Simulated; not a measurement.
Write the native input for the program that does the following.

```
Task                : projected density of states
Functional          : PBEsol
Potentials or basis : built-in PAW
Cutoff              : 420 eV (not typed: the program's choice for these potentials)
k mesh              : 8 × 8 × 4
Occupations         : fermi-dirac, width 0.05 eV
Spin                : no spin polarisation
```

NbSiAs:

```xyz
6
Lattice="3.4908 0.0000 0.0000 0.0000 3.4908 0.0000 0.0000 0.0000 7.8992" Properties=species:S:1:pos:R:3 pbc="T T T"
Nb    0.0000    1.7454    5.8786
Nb    1.7454    0.0000    2.0206
As    0.0000    1.7454    3.0673
As    1.7454    0.0000    4.8319
Si    1.7454    1.7454    0.0000
Si    0.0000    0.0000    0.0000
```

These files were run (other wordings do the same):

input.yaml

```yaml
crystal:
  lattice:
    - [3.4908, 0.0, 0.0]
    - [0.0, 3.4908, 0.0]
    - [0.0, 0.0, 7.8992]
  atoms:
    - { symbol: Nb, position: [0.0, 0.5, 0.7442] }
    - { symbol: Nb, position: [0.5, 0.0, 0.2558] }
    - { symbol: As, position: [0.0, 0.5, 0.3883] }
    - { symbol: As, position: [0.5, 0.0, 0.6117] }
    - { symbol: Si, position: [0.5, 0.5, 0.0] }
    - { symbol: Si, position: [0.0, 0.0, 0.0] }
hamiltonian:
  xc: pbesol
  pseudopotentials: { kind: paw }
kpoints:
  mp_grid: { grid: [8, 8, 4] }
scf:
  occupations: { method: fermi_dirac, width: 0.05 }
  n_extra_bands: 15
output:
  forces: true
  stress: true
  eigenvalues: true
  dos: { projected: true, de: 0.05, nscf_kmesh: { grid: [12, 12, 6] } }
```

Potentials or basis: built-in PAW.

The run is started by

```bash
$ dft run input.yaml --threads 2 --pin off --max-ram 5632MiB --backend cpu --events-out ev --progress --plain --runs-dir out
```

It gave:

```yaml
Pressure: -2.0 GPa
Largest_force: 0.268 eV/Å
Band_gap_on_the_k_mesh: none (metal or under the smearing width)
Density_of_states_at_the_Fermi_level: 0.55 states/eV per cell
```

Caveat: the PAW data sets come from PBE, with cores solved anew for the run's functional, which leaves a small shift of forces and pressure.

Wall time 18 s on 2 threads of Arm Neoverse V1, on a shared host, peak memory 0.51 GiB.
